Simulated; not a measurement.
**Relaxing ZrO**

Method: DFT PBE, scalar-relativistic, plane waves, PAW. Settings: 420 eV cutoff, 16×16×16 k-mesh, Gaussian smearing of 0.10 eV, no spin polarisation.

What was changed in ZrS: S → O on all its sites, cell and atoms relaxed.

Input:

```yaml
crystal:
  lattice:
    - [0.0, 2.301229098, 2.301229098]
    - [2.301229098, 0.0, 2.301229098]
    - [2.301229098, 2.301229098, 0.0]
  atoms:
    - { symbol: Zr, position: [0.0, 0.0, 0.0] }
    - { symbol: O, position: [0.5, 0.5, 0.5] }
basis:
  ecutwfc: 420
kpoints:
  mp_grid: { grid: [16, 16, 16] }
hamiltonian:
  xc: pbe
scf:
  occupations: { method: gaussian, width: 0.1 }
output:
  forces: true
  stress: true
  eigenvalues: true
relax:
  adjacent_minimum: "off"
  f_tol: 0.01
  max_steps: 60
  cell: { stress_tol: 0.1 }
```

F is the free energy. Steps run on the plane waves of an earlier cell, but the last one, and at times one on the way, on a freshly chosen basis, so a repeated geometry can differ a little in energy.

Steps:

```tsv
step	F − F(1) (eV)	largest force component (eV/Å)	V (Å³/atom)	P (GPa)
1	0.0000	0.000	12.187	-0.74
2	-0.0005	0.000	12.127	0.25
3	-0.0005	0.000	12.142	0.00
4	-0.0002	0.000	12.142	-0.02
```

Relaxed structure:

```yaml
crystal:
  lattice:
    - [0.00000, 2.29841, 2.29841]
    - [2.29841, 0.00000, 2.29841]
    - [2.29841, 2.29841, 0.00000]
  atoms:
    - { symbol: Zr, position: [0.00000, 0.00000, 0.00000] }
    - { symbol: O, position: [0.50000, 0.50000, 0.50000] }
```

It takes space group Fm-3m (No. 225, cubic). The conventional cell has a = 4.597 Å, b = 4.597 Å, c = 4.597 Å, α = 90.00°, β = 90.00°, γ = 90.00°. Around Zr (site symmetry m-3m) lie 6 O at 2.30 Å. Around O (site symmetry m-3m) lie 6 Zr at 2.30 Å.

The run converged. The run took of the order of 10 core-seconds.